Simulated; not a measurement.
Input and command of a plane-wave DFT calculation:

```yaml
crystal:
  lattice:
    - [3.104977781, 0.0, 0.0]
    - [0.0, 3.104977781, 0.0]
    - [0.0, 0.0, 3.2063648106]
  atoms:
    - { symbol: Hf, position: [0.5, 0.5, 0.5], spin: -0.2 }
    - { symbol: Co, position: [0.0, 0.0, 0.0], spin: 1.57 }
basis:
  ecutwfc: 500
kpoints:
  mp_grid: { grid: [16, 16, 16] }
hamiltonian:
  xc: r2scan
scf:
  occupations: { method: gaussian, width: 0.1 }
output:
  forces: true
  stress: true
  eigenvalues: true
  populations: true
magnetization:
  spin_polarized: true
relax:
  adjacent_minimum: "off"
  f_tol: 0.008
  max_steps: 40
  cell: { stress_tol: 0.015, fix: [a, b, gamma] }
```

```bash
dft run input.yaml --threads 1 --pin off --max-ram 2560MiB --backend cpu --events-out ev --progress --plain --runs-dir out
```

Processor: Arm Neoverse V1, 1 thread, on a host shared with other jobs.

Estimate time, memory and problem size.

About 9.2 min on 1 thread of Arm Neoverse V1, with other jobs on the host, peak memory 0.95 GiB. It solves 27 bands at 405 k points (the mesh reduced by symmetry) with about 775 plane waves (on the last cell), in 53 SCF iterations over 4 ionic steps.
